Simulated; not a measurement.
Runs of the program on YHg. It takes space group Pm-3m (No. 221, cubic). The conventional cell has a = 3.680 Å, b = 3.680 Å, c = 3.680 Å, α = 90.00°, β = 90.00°, γ = 90.00°. Around Hg (site symmetry m-3m) lie 8 Y at 3.19 Å. Around Y (site symmetry m-3m) lie 8 Hg at 3.19 Å.

| task | potentials or basis | spin | cell | cutoff (eV) | pressure (GPa) | relaxed volume (Å³/atom) |
| --- | --- | --- | --- | --- | --- | --- |
| band structure | all-electron LAPW, scalar-relativistic | off | as given | 179 | -3.5 | - |
| band structure | all-electron LAPW, relativistic spinors | SOC, no magnetisation | as given | 180 | -4.2 | - |
| relaxation of cell and atoms | all-electron LAPW, scalar-relativistic | off | relaxed | - | 0.0 | 23.70 |
| relaxation of cell and atoms | all-electron LAPW, relativistic spinors | SOC, no magnetisation | relaxed | - | 0.0 | (a) |

Alike in all rows: level LDA; k mesh 5 × 5 × 5; smearing fermi-dirac 0.05 eV; basis error allowed 0.001 eV/atom.

Problem. Estimate the missing entries.

Solution. (a) 23.51.

Caveats: the k mesh is thin for a metal, which can move the energy by tens of meV per atom.

Wall-clock times with 2 atoms in the input: LDA band structure, 10 s; LDA cell relaxation, 12 s; LDA band structure with spin-orbit coupling, 68 s; LDA cell relaxation with spin-orbit coupling, 1.9 min. They ran on one thread of Arm Neoverse V2. This isn't a like-for-like benchmark. The hosts were shared, and the program was a development build.
